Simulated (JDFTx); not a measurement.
TiS: single point with PBE

The system is TiS.

```
Ti S
1.0
     3.26717    0.00000    0.00000
    -1.63359    2.82945    0.00000
     0.00000    0.00000    3.21706
Ti S
1 1
Direct
  0.66667 0.33333 0.00000
  0.00000 0.00000 0.50000
```

The cell comes from a database or a generator and needn't be the stable form of this composition.

```yaml
Program: JDFTx 1.7.0 (patched build)
Task: single point
Functional: PBE
Potentials_or_basis: PseudoDojo-SR-PBE-0.5-standard
Cutoff: 1143 eV
Density_cutoff: 4572 eV
k_mesh: 9 × 9 × 8
Occupations: fermi-dirac, width 0.05 eV
Spin: no spin polarisation
```

- Pressure: 0.2 GPa
- Band gap on the k mesh: none (metal or under the smearing width)
- Loewdin charges: Ti +0.43; S -0.25 e

Stress tensor (GPa, compression positive):
```
0.24 0.00 0.00
0.00 0.24 0.00
0.00 0.00 0.03
```

Levels at points of the mesh, in eV from the Fermi level:
| k point | band 7 | band 8 | band 9 | band 10 | band 11 | band 12 |
| --- | --- | --- | --- | --- | --- | --- |
| (0.00, 0.00, 0.00) | -3.16 | -2.75 | -2.13 | 1.30 | 1.30 | 2.61 |
| (0.00, 0.00, 0.50) | -2.62 | -2.62 | -0.05 | -0.05 | 1.69 | 1.85 |

Wall time 110 s on 1 thread of Arm Neoverse V1 (shared host), peak memory 0.16 GiB.

Caveat: the atomic charges don't sum to the cell's charge; the empty levels aren't tightly converged.
